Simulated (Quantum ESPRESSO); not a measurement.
# K2Se (Fm-3m) in Quantum ESPRESSO: reference runs

How does K2Se come out in PBE? The cell is run as given and disturbed.

Program: Quantum ESPRESSO 7.5. These are calculated values, not measurements. Logs are shortened: lines on timing, memory, paths and dates and some standing lists are left out, and cuts for length are marked.

## Step 1: The crystal as given

It takes space group Fm-3m (No. 225, cubic). The conventional cell has a = 7.676 Å, b = 7.676 Å, c = 7.676 Å, α = 90.00°, β = 90.00°, γ = 90.00°. Se (site symmetry m-3m) has 8 K at 3.32 Å as nearest neighbours. K (site symmetry -43m) is surrounded by 4 Se at 3.32 Å.

## Step 2: Single point, PBE

pw.in

```
&CONTROL
  calculation = 'scf'
  prefix = 'pwscf'
  outdir = './tmp'
  pseudo_dir = './pseudo'
  tprnfor = .true.
  tstress = .true.
  disk_io = 'low'
/
&SYSTEM
  ibrav = 0
  nat = 3
  ntyp = 2
  ecutwfc = 60
  ecutrho = 480
  nbnd = 19
  occupations = 'smearing'
  smearing = 'fd'
  degauss = 0.00367493
/
&ELECTRONS
  conv_thr = 6d-10
  electron_maxstep = 120
  mixing_beta = 0.5
/
ATOMIC_SPECIES
Se    78.9710 Se_pbe_v1.uspp.F.UPF
K     39.0983 K.pbe-spn-kjpaw_psl.1.0.0.UPF
CELL_PARAMETERS angstrom
   0.0000000000    3.8380000000    3.8380000000
   3.8380000000    0.0000000000    3.8380000000
   3.8380000000    3.8380000000    0.0000000000
ATOMIC_POSITIONS crystal
Se     0.0000000000    0.0000000000    0.0000000000
K      0.7500000000    0.7500000000    0.7500000000
K      0.2500000000    0.2500000000    0.2500000000
K_POINTS automatic
6 6 6 0 0 0
```

pp_density.in

```
&INPUTPP
  prefix = 'pwscf'
  outdir = './tmp'
  filplot = 'density.dat'
  plot_num = 0
/
&PLOT
  nfile = 1
  filepp(1) = 'density.dat'
  iflag = 3
  output_format = 6
  fileout = 'density.cube'
/
```

pp_potential.in

```
&INPUTPP
  prefix = 'pwscf'
  outdir = './tmp'
  filplot = 'potential.dat'
  plot_num = 11
/
&PLOT
  nfile = 1
  filepp(1) = 'potential.dat'
  iflag = 3
  output_format = 6
  fileout = 'potential.cube'
/
```

Potentials or basis: SSSP 1.3 efficiency PBE.

Launch:

```
OMP_NUM_THREADS=1 pw.x -in pw.in > pw.out
OMP_NUM_THREADS=1 pp.x -in pp_density.in > pp_density.out
OMP_NUM_THREADS=1 pp.x -in pp_potential.in > pp_potential.out
```

pw.out:

```text
This program is part of the open-source Quantum ESPRESSO suite
     for quantum simulation of materials; please cite
         "P. Giannozzi et al., J. Phys.:Condens. Matter 21 395502 (2009);
         "P. Giannozzi et al., J. Phys.:Condens. Matter 29 465901 (2017);
         "P. Giannozzi et al., J. Chem. Phys. 152 154105 (2020);
     in publications or presentations arising from this work. More details at

     file K.pbe-spn-kjpaw_psl.1.0.0.UPF: wavefunction(s)  3S renormalized
     Message from routine setup:
     using ibrav=0 with symmetry is DISCOURAGED, use correct ibrav instead

     G-vector sticks info
     --------------------
     sticks:   dense  smooth     PW     G-vecs:    dense   smooth      PW
     Sum        3463    1735    499               135491    47831    7391

     Using Slab Decomposition

     bravais-lattice index     =            0
     lattice parameter (alat)  =      10.2570  a.u.
     unit-cell volume          =     763.0298 (a.u.)^3
     number of atoms/cell      =            3
     number of atomic types    =            2
     number of electrons       =        24.00
     number of Kohn-Sham states=           19
     kinetic-energy cutoff     =      60.0000  Ry
     charge density cutoff     =     480.0000  Ry
     scf convergence threshold =      6.0E-10
     mixing beta               =       0.5000
     number of iterations used =            8  plain     mixing
     Exchange-correlation= SLA  PW   PBX  PBC
                           (   1   4   3   4   0   0   0)

     celldm(1)=  10.256964  celldm(2)=   0.000000  celldm(3)=   0.000000
     celldm(4)=   0.000000  celldm(5)=   0.000000  celldm(6)=   0.000000

     crystal axes: (cart. coord. in units of alat)
               a(1) = (   0.000000   0.707107   0.707107 )
               a(2) = (   0.707107   0.000000   0.707107 )
               a(3) = (   0.707107   0.707107   0.000000 )

     reciprocal axes: (cart. coord. in units 2 pi/alat)
               b(1) = ( -0.707107  0.707107  0.707107 )
               b(2) = (  0.707107 -0.707107  0.707107 )
               b(3) = (  0.707107  0.707107 -0.707107 )

     PseudoPot. # 1 for Se read from file:
     Se_pbe_v1.uspp.F.UPF
     Pseudo is Ultrasoft + core correction, Zval =  6.0
     Generated by new atomic code, or converted to UPF format
     Using radial grid of  877 points,  6 beta functions with:
                l(1) =   0
                l(2) =   0
                l(3) =   1
                l(4) =   1
                l(5) =   2
                l(6) =   2
     Q(r) pseudized with  8 coefficients,  rinner =    1.300   1.300   1.300
                                                       1.300   1.300

     PseudoPot. # 2 for K  read from file:
     K.pbe-spn-kjpaw_psl.1.0.0.UPF
     Pseudo is Projector augmented-wave + core cor, Zval =  9.0
     Generated using "atomic" code by A. Dal Corso  v.5.1
     Shape of augmentation charge: PSQ
     Using radial grid of 1165 points,  6 beta functions with:
                l(1) =   0
                l(2) =   0
                l(3) =   1
                l(4) =   1
                l(5) =   2
                l(6) =   2
     Q(r) pseudized with 0 coefficients

     atomic species   valence    mass     pseudopotential
     Se                6.00    78.97100     Se( 1.00)
     K                 9.00    39.09830     K ( 1.00)

     48 Sym. Ops., with inversion, found

   Cartesian axes

     site n.     atom                  positions (alat units)
         1        Se     tau(   1) = (   0.0000000   0.0000000   0.0000000  )
         2        K      tau(   2) = (   1.0606602   1.0606602   1.0606602  )
         3        K      tau(   3) = (   0.3535534   0.3535534   0.3535534  )

     number of k points=    16  Fermi-Dirac smearing, width (Ry)=  0.0037
                       cart. coord. in units 2pi/alat
        k(    1) = (   0.0000000   0.0000000   0.0000000), wk =   0.0092593
        k(    2) = (   0.1178511   0.1178511  -0.1178511), wk =   0.0740741
        k(    3) = (   0.2357023   0.2357023  -0.2357023), wk =   0.0740741
        k(    4) = (  -0.3535534  -0.3535534   0.3535534), wk =   0.0370370
        k(    5) = (   0.2357023   0.0000000  -0.0000000), wk =   0.0555556
        k(    6) = (   0.3535534   0.1178511  -0.1178511), wk =   0.2222222
[... 8 lines left out ...]
        k(   15) = (  -0.1178511  -0.3535534   0.5892557), wk =   0.2222222
        k(   16) = (  -0.7071068   0.2357023   0.0000000), wk =   0.1111111

     Dense  grid:   135491 G-vectors     FFT dimensions: (  72,  72,  72)

     Smooth grid:    47831 G-vectors     FFT dimensions: (  54,  54,  54)

     Initial potential from superposition of free atoms

     starting charge      23.9623, renormalised to      24.0000
     Starting wfcs are   20 randomized atomic wfcs

     Self-consistent Calculation

     iteration #  1     ecut=    60.00 Ry     beta= 0.50
     Davidson diagonalization with overlap
     ethr =  1.00E-02,  avg # of iterations =  8.6

     total energy              =    -269.80146857 Ry
     estimated scf accuracy    <       0.24420861 Ry
[... 57 lines left out ...]
     iteration # 10     ecut=    60.00 Ry     beta= 0.50
     Davidson diagonalization with overlap
     ethr =  5.80E-12,  avg # of iterations =  3.2

     End of self-consistent calculation

          k = 0.0000 0.0000 0.0000 (  5961 PWs)   bands (ev):

   -26.9771 -26.9227 -10.5544 -10.5544 -10.5544 -10.3765 -10.3765 -10.3765
    -7.6567   2.2290   2.2290   2.2290   4.5159   7.6858   7.6858   9.6914
     9.6914   9.6915  10.1043

          k = 0.1179 0.1179-0.1179 (  5997 PWs)   bands (ev):
[... 37 lines left out ...]
   -26.9571 -26.9414 -10.6138 -10.5241 -10.4867 -10.4686 -10.4550 -10.3678
    -7.4969   1.8029   2.1996   2.3288   6.4648   7.2998   7.9006   8.3181
     9.2298   9.2578   9.8904

          k = 0.0000-0.2357 0.2357 (  5991 PWs)   bands (ev):

   -26.9677 -26.9314 -10.5842 -10.5134 -10.5038 -10.4703 -10.4330 -10.3629
    -7.5603   1.8769   2.2440   2.2867   5.7512   7.6050   7.6710   8.9103
     9.0004   9.5585   9.7267

          k = 0.4714 0.0000-0.0000 (  6014 PWs)   bands (ev):
[... 13 lines left out ...]
   -26.9491 -26.9491 -10.6767 -10.5659 -10.5445 -10.4110 -10.4011 -10.3377
    -7.4636   1.9178   2.0166   2.3535   6.1634   7.5255   8.3976   8.4053
     8.9441   9.2040  10.1059

          k =-0.7071 0.0000 0.0000 (  5962 PWs)   bands (ev):

   -26.9580 -26.9400 -10.7140 -10.5996 -10.5996 -10.3489 -10.3489 -10.3260
    -7.4545   1.6052   2.3636   2.3636   5.7369   7.3170   8.7625   8.9050
     9.5776   9.5777   9.6125

          k =-0.2357-0.4714 0.7071 (  5995 PWs)   bands (ev):
[... 7 lines left out ...]
   -26.9491 -26.9491 -10.6710 -10.5987 -10.4788 -10.4768 -10.3572 -10.3544
    -7.4636   1.8935   2.0493   2.3454   6.1624   7.6778   8.0126   8.4351
     9.1212   9.3640  10.0111

          k =-0.7071 0.2357 0.0000 (  5984 PWs)   bands (ev):

   -26.9535 -26.9445 -10.7013 -10.6130 -10.5385 -10.4132 -10.3433 -10.3317
    -7.4535   1.7827   2.1598   2.3484   5.9127   7.5902   8.2763   8.8696
     9.0889   9.5381   9.6860

     the Fermi energy is     3.5397 ev

!    total energy              =    -269.86843168 Ry
     estimated scf accuracy    <          5.5E-12 Ry
     smearing contrib. (-TS)   =      -0.00000000 Ry
     internal energy E=F+TS    =    -269.86843168 Ry

     The total energy is F=E-TS. E is the sum of the following terms:
     one-electron contribution =     -54.76076811 Ry
     hartree contribution      =      34.75200414 Ry
     xc contribution           =     -52.32767488 Ry
     ewald contribution        =     -86.69499957 Ry
     one-center paw contrib.   =    -110.83699326 Ry

     convergence has been achieved in  10 iterations

     Forces acting on atoms (cartesian axes, Ry/au):

     atom    1 type  1   force =     0.00000000    0.00000000    0.00000000
     atom    2 type  2   force =     0.00000000   -0.00000000   -0.00000000
     atom    3 type  2   force =     0.00000000    0.00000000   -0.00000000

     Total force =     0.000000     Total SCF correction =     0.000000

     Computing stress (Cartesian axis) and pressure

          total   stress  (Ry/bohr**3)                   (kbar)     P=        4.43
   0.00003013   0.00000000   0.00000000            4.43        0.00        0.00
   0.00000000   0.00003013   0.00000000            0.00        4.43        0.00
   0.00000000   0.00000000   0.00003013            0.00        0.00        4.43

=------------------------------------------------------------------------------=
   JOB DONE.
=------------------------------------------------------------------------------=
```

pp_density.out:

```text
This program is part of the open-source Quantum ESPRESSO suite
     for quantum simulation of materials; please cite
         "P. Giannozzi et al., J. Phys.:Condens. Matter 21 395502 (2009);
         "P. Giannozzi et al., J. Phys.:Condens. Matter 29 465901 (2017);
         "P. Giannozzi et al., J. Chem. Phys. 152 154105 (2020);
     in publications or presentations arising from this work. More details at

     file K.pbe-spn-kjpaw_psl.1.0.0.UPF: wavefunction(s)  3S renormalized

     IMPORTANT: XC functional enforced from input :
     Exchange-correlation= PBE
                           (   1   4   3   4   0   0   0)
     Any further DFT definition will be discarded
     Please, verify this is what you really want

     G-vector sticks info
     --------------------
     sticks:   dense  smooth     PW     G-vecs:    dense   smooth      PW
     Sum        3463    1735    499               135491    47831    7391

     Using Slab Decomposition

     Calling punch_plot, plot_num =   0
     Writing data to file  density.dat
     Reading data from file  density.dat

     Writing data to be plotted to file density.cube
     Plot Type: 3D                     Output format: Gaussian cube

=------------------------------------------------------------------------------=
   JOB DONE.
=------------------------------------------------------------------------------=
```

pp_potential.out:

```text
This program is part of the open-source Quantum ESPRESSO suite
     for quantum simulation of materials; please cite
         "P. Giannozzi et al., J. Phys.:Condens. Matter 21 395502 (2009);
         "P. Giannozzi et al., J. Phys.:Condens. Matter 29 465901 (2017);
         "P. Giannozzi et al., J. Chem. Phys. 152 154105 (2020);
     in publications or presentations arising from this work. More details at

     file K.pbe-spn-kjpaw_psl.1.0.0.UPF: wavefunction(s)  3S renormalized

     IMPORTANT: XC functional enforced from input :
     Exchange-correlation= PBE
                           (   1   4   3   4   0   0   0)
     Any further DFT definition will be discarded
     Please, verify this is what you really want

     G-vector sticks info
     --------------------
     sticks:   dense  smooth     PW     G-vecs:    dense   smooth      PW
     Sum        3463    1735    499               135491    47831    7391

     Using Slab Decomposition

     Calling punch_plot, plot_num =  11
     Writing data to file  potential.dat
     Reading data from file  potential.dat

     Writing data to be plotted to file potential.cube
     Plot Type: 3D                     Output format: Gaussian cube

=------------------------------------------------------------------------------=
   JOB DONE.
=------------------------------------------------------------------------------=
```

Run time: 87 s. Hardware: 1 thread of Arm Neoverse V1, shared host; peak memory 0.54 GiB.

Results:

* Free energy: -3671.7471 eV
* Pressure: 0.4 GPa
* Band gap on the k mesh: 2.15 eV, indirect (least direct gap 2.29 eV)

A k mesh can miss the band edges. As with any semilocal functional, this PBE gap is likely too small.

## Step 3: Single point, PBE (atoms moved at random, drawn with an rms of 0.05 Å)

pw.in, as its differences from that of step 2:

```diff
@@ -7,3 +7,3 @@
   tstress = .true.
-  disk_io = 'low'
+  disk_io = 'nowf'
 /
@@ -33,5 +33,5 @@
 ATOMIC_POSITIONS crystal
-Se     0.0000000000    0.0000000000    0.0000000000
-K      0.7500000000    0.7500000000    0.7500000000
-K      0.2500000000    0.2500000000    0.2500000000
+Se     0.0002050000   -0.0061340000    0.0073450000
+K      0.7514190000    0.7493830000    0.7552450000
+K      0.2476720000    0.2611460000    0.2427780000
 K_POINTS automatic
```

Potentials or basis: SSSP 1.3 efficiency PBE.

Launch:

```
OMP_NUM_THREADS=1 pw.x -in pw.in > pw.out
```

pw.out:

```text
This program is part of the open-source Quantum ESPRESSO suite
     for quantum simulation of materials; please cite
         "P. Giannozzi et al., J. Phys.:Condens. Matter 21 395502 (2009);
         "P. Giannozzi et al., J. Phys.:Condens. Matter 29 465901 (2017);
         "P. Giannozzi et al., J. Chem. Phys. 152 154105 (2020);
     in publications or presentations arising from this work. More details at

     file K.pbe-spn-kjpaw_psl.1.0.0.UPF: wavefunction(s)  3S renormalized

     G-vector sticks info
     --------------------
     sticks:   dense  smooth     PW     G-vecs:    dense   smooth      PW
     Sum        3463    1735    499               135491    47831    7391

     Using Slab Decomposition

     bravais-lattice index     =            0
     lattice parameter (alat)  =      10.2570  a.u.
     unit-cell volume          =     763.0298 (a.u.)^3
     number of atoms/cell      =            3
[... 85 lines left out ...]
     estimated scf accuracy    <       0.24470890 Ry
[... 55 lines left out ...]
     iteration #  9     ecut=    60.00 Ry     beta= 0.50
     Davidson diagonalization with overlap
     ethr =  4.24E-11,  avg # of iterations =  2.2

     End of self-consistent calculation

     Number of k-points >= 100: set verbosity='high' to print the bands.

     the Fermi energy is     3.5565 ev

!    total energy              =    -269.86800211 Ry
     estimated scf accuracy    <          5.5E-10 Ry
     smearing contrib. (-TS)   =      -0.00000000 Ry
     internal energy E=F+TS    =    -269.86800211 Ry

     The total energy is F=E-TS. E is the sum of the following terms:
     one-electron contribution =     -54.79272116 Ry
     hartree contribution      =      34.76819193 Ry
     xc contribution           =     -52.32830013 Ry
     ewald contribution        =     -86.67817460 Ry
     one-center paw contrib.   =    -110.83699814 Ry

     convergence has been achieved in   9 iterations

     Forces acting on atoms (cartesian axes, Ry/au):

     atom    1 type  1   force =     0.00138709   -0.00288593    0.00348378
     atom    2 type  2   force =    -0.00057694   -0.00114315   -0.00044425
     atom    3 type  2   force =    -0.00081015    0.00402908   -0.00303954

     Total force =     0.007096     Total SCF correction =     0.000003

     Computing stress (Cartesian axis) and pressure

          total   stress  (Ry/bohr**3)                   (kbar)     P=        4.66
   0.00003185  -0.00000461   0.00000904            4.68       -0.68        1.33
  -0.00000461   0.00003177  -0.00000070           -0.68        4.67       -0.10
   0.00000904  -0.00000070   0.00003136            1.33       -0.10        4.61

=------------------------------------------------------------------------------=
   JOB DONE.
=------------------------------------------------------------------------------=
```

It took 5.8 min on 1 thread of Arm Neoverse V1, shared host; peak memory 0.7 GiB.

Results:

| Quantity | Value |
| --- | --- |
| Free energy | -3671.7412 eV |
| Pressure | 0.5 GPa |
| Largest force | 0.131 eV/Å |
| Band gap on the k mesh | 2.14 eV, indirect (least direct gap 2.27 eV) |

Forces on the atoms (eV/Å):
```
Se   0.036 -0.074  0.090
K   -0.015 -0.029 -0.011
K   -0.021  0.104 -0.078
```

Levels at points of the mesh, in eV from the valence-band top:
```tsv
k point	band 10	band 11	band 12	band 13	band 14	band 15
(0.00, 0.00, 0.00)	-0.15	-0.14	-0.13	2.14	5.31	5.32
(0.00, 0.00, -0.50)	-0.66	-0.05	-0.05	4.52	4.72	5.51
(0.00, -0.50, -0.50)	-0.77	-0.01	-0.01	3.37	4.95	6.39
(0.50, 0.50, 0.50)	-0.67	-0.04	-0.04	4.50	4.68	5.49
(-0.50, 0.00, 0.00)	-0.67	-0.05	-0.04	4.51	4.70	5.49
(0.00, -0.50, 0.00)	-0.67	-0.03	-0.03	4.48	4.67	5.50
(-0.50, 0.00, -0.50)	-0.77	-0.02	0.00	3.37	4.95	6.39
(-0.50, -0.50, 0.00)	-0.77	-0.01	0.00	3.37	4.95	6.39
```

A k mesh can miss the band edges.
